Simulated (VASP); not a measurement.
Runs of VASP 6.6.1 on CSO. The structure is trigonal, space group R3m (No. 160). The conventional cell has a = 6.588 Å, b = 6.588 Å, c = 6.071 Å, α = 90.00°, β = 90.00°, γ = 120.00°. Around S (site symmetry 3m) lie 1 C at 1.56 Å. Around O (site symmetry 3m) lie 1 C at 1.18 Å. C (site symmetry 3m) has 1 O at 1.18 Å as nearest neighbours. The cell comes from a database or a generator and needn't be the stable form of this composition.

```csv
task,level,potentials or basis,cell,k mesh,cutoff (eV),smearing,k-point spacing,optimiser,grid for exact exchange (PRECFOCK),atoms held fixed (from 0),other keys,gap on the mesh (eV),pressure (GPa),relaxed volume (Å³/atom),largest force (eV/Å)
single point,PBE,"VASP PAW PBE potentials, release 64 (S, O, C)",as given,7 × 7 × 7,520,gaussian 0.02 eV,-,-,-,-,-,4.93,0.2,-,0.03
single point,PBE,"VASP PAW PBE potentials, release 64 (S, O, C)",as given,7 × 7 × 7,520,gaussian 0.05 eV,-,-,-,-,-,4.93,0.2,-,0.03
relaxation of cell and atoms,LDA,"VASP PAW LDA potentials, release 64 (S, O_s, C_s)",relaxed from: volume scaled by 1.25,-,480,gaussian 0.05 eV,0.3,BFGS,-,-,KSPACING = 0.3; PREC = High,4.14,0.0,17.49,-
dielectric tensor,HSE03+D3,"VASP PAW PBE potentials, release 64 (S, O, C)",as given,4 × 4 × 4,520,fermi-dirac 0.02 eV,-,-,Fast,-,-,6.01,-,-,-
relaxation of cell and atoms,optPBE-vdW,"VASP PAW PBE potentials, release 64 (S, O, C)",relaxed from: volume scaled by 0.92,7 × 7 × 7,600,tetrahedron,-,-,-,-,-,(b),0.0,21.35,-
relaxation of the atoms,PW91+D4,"VASP PAW PBE potentials, release 64 (S, O, C)","atoms relaxed from: atoms moved at random, drawn with an rms of 0.02 Å",7 × 7 × 7,800,gaussian 0.1 eV,-,-,-,[0],ENCUT = 800; EDIFFG = 0.0001,4.92,-0.5,-,-
single point,HSEsol+D4,"VASP PAW PBE potentials, release 64 (S, O, C)",as given,4 × 4 × 4,520,tetrahedron,-,-,Fast,-,-,6.28,(a),-,(c)
```

Alike in all rows: no spin polarisation.

**Question.** Estimate the missing entries.

**Answer.** (a) -2.9; (b) 4.66; (c) 1.68.

Caveats: the standard files for N, O and F lose accuracy on very short bonds (some runs); an odd mesh through Γ misses points on the zone boundary, where band edges often lie (some runs); the PAW data sets were made with another functional, which shifts forces and pressure a little (some runs).

Run times: 7 timed runs behind this (inputs of 3 atoms) needed 19 s to 24 min of wall time each (median 3.4 min), on one MPI rank of AMD EPYC 9R45 (Zen 5) or Intel Xeon Platinum 8559C (Emerald Rapids). Of these: PBE single point (2 runs), 19 to 20 s each; HSEsol+D4 single point, 2.4 min; LDA cell relaxation, 3.4 min; PW91+D4 relaxation, 9.9 min; optPBE-vdW cell relaxation, 20 min. Launch command of the longest: `mpirun -np 1 vasp_std > vasp.out`. This isn't a like-for-like benchmark. The hosts were shared with other jobs, which can slow a run.
